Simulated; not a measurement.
A plane-wave DFT run (scalar-relativistic PAW potentials unless the input names others): input and command.

```yaml
crystal:
  lattice:
    - [4.1159824982, 0.0, 0.0]
    - [0.0, 2.9304712403, 2.9974380179]
    - [0.0, -2.9304712403, 2.9974380179]
  atoms:
    - { symbol: Zr, position: [0.5, 0.4755831168, 0.4755831168], spin: 2.0 }
    - { symbol: Pb, position: [0.0, 0.0497833005, 0.0497833005] }
    - { symbol: O, position: [0.5, 0.4381660504, 0.9706773141] }
    - { symbol: O, position: [0.5, 0.9706773141, 0.4381660504] }
    - { symbol: O, position: [0.0, 0.442109306, 0.442109306] }
basis:
  ecutwfc: 420
kpoints:
  mp_grid: { grid: [6, 6, 6] }
hamiltonian:
  xc: pbesol
scf:
  occupations: { method: gaussian, width: 0.05 }
  max_iter: 80
output:
  forces: true
  eigenvalues: true
  stress: true
```

```bash
dft run input.yaml --threads 1 --pin off --max-ram 2560MiB --backend cpu --events-out ev --progress --plain --runs-dir out
```

Q: Will this input run?

A: The program refuses it, because of a moment without spin polarisation (crystal.atoms[0].spin: not typed → 2.0). Without that key it is accepted.

Abridged log:
```
Error: inconsistent input (magnetization.spin_polarized): false but per-atom `spin:`, `per_species`, `initial_magnetization`, `magnetic_field`, or `spin_locking` is set
```